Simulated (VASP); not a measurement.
# NaTl: how does this run end? (refit of a machine-learned force field)

NaTl, Fd-3m (no. 227), 16 atoms in the cell. LDA, machine-learned force field (refit); PAW potentials Tl, Na (LDA set).

INCAR.step1:
```
LCHARG = False
LWAVE = False
ML_AFILT2 = 0.002
ML_EPS_LOW = 1E-11
ML_LMLFF = True
ML_MODE = refit
ML_MRB1 = 12
ML_SIGW0 = 1E-7
ML_SION1 = 0.5
ML_W1 = 1.5
```

INCAR.step2:
```
IBRION = 11
ISIF = 2
ISYM = 0
LCHARG = False
LWAVE = False
ML_IERR = 1
ML_LMLFF = True
ML_MODE = run
ML_OUTPUT_MODE = 1
NSW = 14
```

INCAR.step3:
```
IBRION = 0
ISIF = 2
ISYM = 0
LANGEVIN_GAMMA = 10 10
LCHARG = False
LWAVE = False
MDALGO = 3
ML_IERR = 50
ML_LMLFF = True
ML_MODE = run
ML_OUTBLOCK = 10
NBLOCK = 300
NSW = 300
POTIM = 2
RANDOM_SEED = 812981 0 0
TEBEG = 500
TEEND = 500
```

KPOINTS:
```
k-points
0
Gamma
  1 1 1
```

POSCAR.step1:
```
NaTl
1.0
    7.4620000000      0.0000000000      0.0000000000
    0.0000000000      7.4620000000      0.0000000000
    0.0000000000      0.0000000000      7.4620000000
Tl Na
8 8
Direct
    0.7500000000      0.7500000000      0.7500000000
    0.2500000000      0.2500000000      0.7500000000
    0.2500000000      0.7500000000      0.2500000000
    0.7500000000      0.2500000000      0.2500000000
    0.5000000000      0.5000000000      0.5000000000
    0.0000000000      0.0000000000      0.5000000000
    0.0000000000      0.5000000000      0.0000000000
    0.5000000000      0.0000000000      0.0000000000
    0.0000000000      0.0000000000      0.0000000000
    0.5000000000      0.5000000000      0.0000000000
    0.5000000000      0.0000000000      0.5000000000
    0.0000000000      0.5000000000      0.5000000000
    0.2500000000      0.2500000000      0.2500000000
    0.7500000000      0.7500000000      0.2500000000
    0.7500000000      0.2500000000      0.7500000000
    0.2500000000      0.7500000000      0.7500000000
```

POSCAR.step2:
```
NaTl
1.0
    7.461970000000      0.000000000000      0.000000000000
    0.000000000000      7.461970000000      0.000000000000
    0.000000000000      0.000000000000      7.461970000000
Tl Na
8 8
Direct
    0.712868110000      0.741528390000      0.759825380000
    0.157537460000      0.260689770000      0.730896510000
    0.247815810000      0.726654580000      0.186188900000
    0.703821630000      0.271550780000      0.282440280000
    0.443855850000      0.525836860000      0.508627870000
   -0.059524470000     -0.035621210000      0.458832880000
   -0.013268170000      0.503226410000      0.002583580000
    0.505945190000      0.005582210000     -0.017410480000
   -0.084599480000      0.010741070000     -0.007436710000
    0.443462330000      0.451465210000     -0.037108790000
    0.440118240000     -0.061002630000      0.507736370000
   -0.013808100000      0.528869720000      0.489725220000
    0.179048340000      0.164569700000      0.249613030000
    0.674920520000      0.691784020000      0.260840500000
    0.741031770000      0.226002390000      0.669919300000
    0.209964550000      0.821482980000      0.742305490000
```

POSCAR.step3:
```
NaTl
1.0
   22.385909873638      0.000000000000      0.000000000000
    0.000000000000     22.385909873638      0.000000000000
    0.000000000000      0.000000000000     14.923939915759
Tl Na
144 144
Direct
    0.250000000000      0.250000000000      0.375000000000
    0.250000000000      0.250000000000      0.875000000000
    0.250000000000      0.583330000000      0.375000000000
    0.250000000000      0.583330000000      0.875000000000
    0.250000000000      0.916670000000      0.375000000000
    0.250000000000      0.916670000000      0.875000000000
    0.583330000000      0.250000000000      0.375000000000
    0.583330000000      0.250000000000      0.875000000000
    0.583330000000      0.583330000000      0.375000000000
    0.583330000000      0.583330000000      0.875000000000
    0.583330000000      0.916670000000      0.375000000000
    0.583330000000      0.916670000000      0.875000000000
    0.916670000000      0.250000000000      0.375000000000
    0.916670000000      0.250000000000      0.875000000000
    0.916670000000      0.583330000000      0.375000000000
    0.916670000000      0.583330000000      0.875000000000
    0.916670000000      0.916670000000      0.375000000000
    0.916670000000      0.916670000000      0.875000000000
    0.083330000000      0.083330000000      0.375000000000
    0.083330000000      0.083330000000      0.875000000000
    0.083330000000      0.416670000000      0.375000000000
    0.083330000000      0.416670000000      0.875000000000
    0.083330000000      0.750000000000      0.375000000000
    0.083330000000      0.750000000000      0.875000000000
    0.416670000000      0.083330000000      0.375000000000
    0.416670000000      0.083330000000      0.875000000000
    0.416670000000      0.416670000000      0.375000000000
    0.416670000000      0.416670000000      0.875000000000
    0.416670000000      0.750000000000      0.375000000000
    0.416670000000      0.750000000000      0.875000000000
    0.750000000000      0.083330000000      0.375000000000
    0.750000000000      0.083330000000      0.875000000000
    0.750000000000      0.416670000000      0.375000000000
    0.750000000000      0.416670000000      0.875000000000
    0.750000000000      0.750000000000      0.375000000000
    0.750000000000      0.750000000000      0.875000000000
    0.083330000000      0.250000000000      0.125000000000
    0.083330000000      0.250000000000      0.625000000000
    0.083330000000      0.583330000000      0.125000000000
    0.083330000000      0.583330000000      0.625000000000
    0.083330000000      0.916670000000      0.125000000000
    0.083330000000      0.916670000000      0.625000000000
    0.416670000000      0.250000000000      0.125000000000
    0.416670000000      0.250000000000      0.625000000000
    0.416670000000      0.583330000000      0.125000000000
    0.416670000000      0.583330000000      0.625000000000
    0.416670000000      0.916670000000      0.125000000000
    0.416670000000      0.916670000000      0.625000000000
    0.750000000000      0.250000000000      0.125000000000
    0.750000000000      0.250000000000      0.625000000000
    0.750000000000      0.583330000000      0.125000000000
    0.750000000000      0.583330000000      0.625000000000
    0.750000000000      0.916670000000      0.125000000000
    0.750000000000      0.916670000000      0.625000000000
    0.250000000000      0.083330000000      0.125000000000
    0.250000000000      0.083330000000      0.625000000000
    0.250000000000      0.416670000000      0.125000000000
    0.250000000000      0.416670000000      0.625000000000
    0.250000000000      0.750000000000      0.125000000000
    0.250000000000      0.750000000000      0.625000000000
    0.583330000000      0.083330000000      0.125000000000
[... 180 lines left out ...]
    0.583330000000      0.250000000000      0.625000000000
    0.583330000000      0.583330000000      0.125000000000
    0.583330000000      0.583330000000      0.625000000000
    0.583330000000      0.916670000000      0.125000000000
    0.583330000000      0.916670000000      0.625000000000
    0.916670000000      0.250000000000      0.125000000000
    0.916670000000      0.250000000000      0.625000000000
    0.916670000000      0.583330000000      0.125000000000
    0.916670000000      0.583330000000      0.625000000000
    0.916670000000      0.916670000000      0.125000000000
    0.916670000000      0.916670000000      0.625000000000
    0.250000000000      0.083330000000      0.375000000000
    0.250000000000      0.083330000000      0.875000000000
    0.250000000000      0.416670000000      0.375000000000
    0.250000000000      0.416670000000      0.875000000000
    0.250000000000      0.750000000000      0.375000000000
    0.250000000000      0.750000000000      0.875000000000
    0.583330000000      0.083330000000      0.375000000000
    0.583330000000      0.083330000000      0.875000000000
    0.583330000000      0.416670000000      0.375000000000
    0.583330000000      0.416670000000      0.875000000000
    0.583330000000      0.750000000000      0.375000000000
    0.583330000000      0.750000000000      0.875000000000
    0.916670000000      0.083330000000      0.375000000000
    0.916670000000      0.083330000000      0.875000000000
    0.916670000000      0.416670000000      0.375000000000
    0.916670000000      0.416670000000      0.875000000000
    0.916670000000      0.750000000000      0.375000000000
    0.916670000000      0.750000000000      0.875000000000
    0.083330000000      0.250000000000      0.375000000000
    0.083330000000      0.250000000000      0.875000000000
    0.083330000000      0.583330000000      0.375000000000
    0.083330000000      0.583330000000      0.875000000000
    0.083330000000      0.916670000000      0.375000000000
    0.083330000000      0.916670000000      0.875000000000
    0.416670000000      0.250000000000      0.375000000000
    0.416670000000      0.250000000000      0.875000000000
    0.416670000000      0.583330000000      0.375000000000
    0.416670000000      0.583330000000      0.875000000000
    0.416670000000      0.916670000000      0.375000000000
    0.416670000000      0.916670000000      0.875000000000
    0.750000000000      0.250000000000      0.375000000000
    0.750000000000      0.250000000000      0.875000000000
    0.750000000000      0.583330000000      0.375000000000
    0.750000000000      0.583330000000      0.875000000000
    0.750000000000      0.916670000000      0.375000000000
    0.750000000000      0.916670000000      0.875000000000
```

1 further input file isn't shown.

Commands (each step's output is kept before the next begins):
```
cat potpaw_LDA.64/Tl/POTCAR potpaw_LDA.64/Na/POTCAR > POTCAR
cp ../ML_AB.train ML_AB
cp INCAR.step1 INCAR
cp POSCAR.step1 POSCAR
mpirun -np 4 vasp_gam > vasp.out
cp ML_FFN ML_FF
# POSCAR.test: 13 further structures after the one in POSCAR, taken evenly from XDATCAR of a force-field run
cp INCAR.step2 INCAR
cp POSCAR.step2 POSCAR
mpirun -np 4 vasp_gam < POSCAR.test > vasp.out
cp INCAR.step3 INCAR
cp POSCAR.step3 POSCAR
mpirun -np 4 vasp_gam > vasp.out
```

## Answer

The run ends normally, but its results are wrong: force error on test frames 24.84 in place of 12.49 meV/Å.

Cause: weight of the radial descriptor out of range.

Changes that mend it:
```
(step 1)
- ML_W1 = 1.5
```

The working inputs serve as the yardstick here. Their own meshes and cutoffs needn't be converged.

Time and hardware: 3 timed runs behind this (inputs of 16 atoms) took 14 s to 12 min of wall time each, on 4 MPI ranks of Intel Xeon 6975P-C (Granite Rapids). Among them: LDA relaxation, 12 min. The hosts were shared with other jobs.
